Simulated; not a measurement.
Input and command of a calculation (plane waves; scalar-relativistic PAW potentials unless the input names others):

```yaml
crystal:
  lattice:
    - [3.44438053, 0.0, 0.0]
    - [-1.722190265, 2.9829210393, 0.0]
    - [0.0, 0.0, 6.3735006809]
  atoms:
    - { symbol: Ta, position: [0.0, 0.0, 0.0102489065] }
    - { symbol: Se, position: [0.6666666667, 0.3333333333, 0.7486716992] }
    - { symbol: S, position: [0.3333333333, 0.6666666667, 0.2410793943] }
basis:
  ecutwfc: 500
kpoints:
  mp_grid: { grid: [12, 11, 9] }
hamiltonian:
  xc: r2scan
scf:
  occupations: { method: gaussian, width: 0.1 }
  max_iter: 80
output:
  forces: true
  eigenvalues: true
  stress: true
```

```bash
dft run input.yaml --threads 1 --pin off --max-ram 2560MiB --backend cpu --events-out ev --progress --plain --runs-dir out
```

Abridged log:
```
Warning: crystal.symmetry: narrowed to the stabiliser of the k-point mesh — unitary ops 6 → 1; excluded 5 operations that carry a point of the 12×11×9 mesh (shift [0, 0, 0]) off the mesh (the run samples exactly the mesh kpoints.mp_grid names, as under crystal.symmetry.detect: false, and its converged state has the mesh's symmetry, not the crystal's; ε∞, the Born charges and the force constants of a linear response (`dielectric:` by the response, `phonons.method: dfpt`) are averaged over those of the crystal's operations that the state keeps within a tolerance, where `mesh_tensors`, `unaverage ...
Basis set: ecut = 500 eV, 1655 PW (Γ), exchange–correlation on 108×108×192 points (64 copies of the dense FFT grid, shifted against one another)
Bands: 22, of which v1, the nominal top of the filled ones, is band 18 counted from 1 (17 counted from 0)
Symmetry: 1 space group operations
k-points: 595 of 1188 (time reversal used)
SCF iter   1: F=—  HF=-16331.350941 eV  |F-HF|=—  |Δ(HF+E_count)|=         —  Δρ=5.65e-3  dr2=4.52e-2  dr2_τ=3.07e-2  ethr=1.77e-3  ⟨swp⟩=5.8  Hψ=61651  notcnv=0
SCF iter   2: F=—  HF=-16331.383160 eV  |F-HF|=—  |Δ(HF+E_count)|=   3.22e-2  Δρ=2.71e-3  dr2=7.90e-3  dr2_τ=9.67e-4  ethr=1.29e-4  ⟨swp⟩=2.0  Hψ=30269  notcnv=0  defer=76
SCF iter   3: F=—  HF=-16331.381979 eV  |F-HF|=—  |Δ(HF+E_count)|=   1.18e-3  Δρ=1.10e-3  dr2=2.16e-3  dr2_τ=2.96e-5  ethr=2.26e-5  ⟨swp⟩=2.0  Hψ=24025  notcnv=0  defer=76
SCF iter   4: F=—  HF=-16331.381750 eV  |F-HF|=—  |Δ(HF+E_count)|=   2.29e-4  Δρ=2.87e-4  dr2=8.69e-5  dr2_τ=6.17e-6  ethr=6.16e-6  ⟨swp⟩=2.7  Hψ=21280  notcnv=0  defer=76
SCF iter   5: F=—  HF=-16331.381754 eV  |F-HF|=—  |Δ(HF+E_count)|=   3.81e-6  Δρ=5.69e-5  dr2=2.05e-6  dr2_τ=1.44e-7  ethr=2.48e-7  ⟨swp⟩=2.0  Hψ=16924  notcnv=0  defer=76
SCF iter   6: F=—  HF=-16331.381755 eV  |F-HF|=—  |Δ(HF+E_count)|=   7.79e-7  Δρ=1.99e-5  dr2=2.72e-7  dr2_τ=1.78e-8  ethr=5.86e-9  ⟨swp⟩=2.0  Hψ=22958  notcnv=0  defer=76
SCF iter   7: F=-16331.381755 eV  HF=-16331.381755 eV  |F-HF|=1.70e-8  |Δ(HF+E_count)|=   1.05e-7  Δρ=6.23e-6  dr2=1.94e-8  dr2_τ=8.13e-10  ethr=2.86e-10  ⟨swp⟩=6.5  Hψ=56237  notcnv=0
SCF 1 converged in 7 iterations: F = -16331.381755 eV  dr2 = 1.94e-8
SCF converged after 7 iterations
Free energy (F): -16331.381755 eV
Harris-Foulkes:  -16331.381755 eV  (|F-HF|=1.70e-8)
Internal energy: -16331.373438 eV  (E = F + TS)
E sigma→0 (E₀):  -16331.377596 eV
Entropy (-TS):   -0.008316 eV (-2.772 meV/atom)
Fermi energy:    10.287875 eV
--- Forces (eV/Å), atoms counted from 1 ---
  atom   1  Ta    -0.00167383    -0.00119828     0.00831600
  atom   2  Se     0.00559778    -0.00481332    -0.00439826
  atom   3  S     -0.00392766     0.00601345    -0.00393018
--- Stress (GPa, compression-positive) ---
        0.017264      -0.004010      -0.030944
       -0.004010       0.039290       0.039591
       -0.030944       0.039589       0.017683
  P = ⅓ Tr σ = 0.0247 GPa (0.247 kbar)
```

One setting here is unusual or wrong in general: a mesh that breaks the symmetry (kpoints.mp_grid.grid: [12, 12, 8] → [12, 11, 9]). For this cell it did little harm to the result: the run converged in 7 SCF iterations with an energy at zero smearing 0.23 meV/atom above the reference's, pressure 0.02 GPa, largest force 0.009 eV/Å, no gap on the mesh. The program drops the symmetry operations that the mesh breaks, which leaves more k-points to solve, 595 here. The stress tensor, though, breaks the crystal's symmetry by up to 0.04 GPa, which comes from the mesh. A reference run from the same start on usual settings converged with pressure 0.01 GPa, largest force 0.003 eV/Å, no gap on the mesh.

The run took 3 min on 1 thread of Arm Neoverse V2, with other jobs on the host, peak memory 1.2 GiB.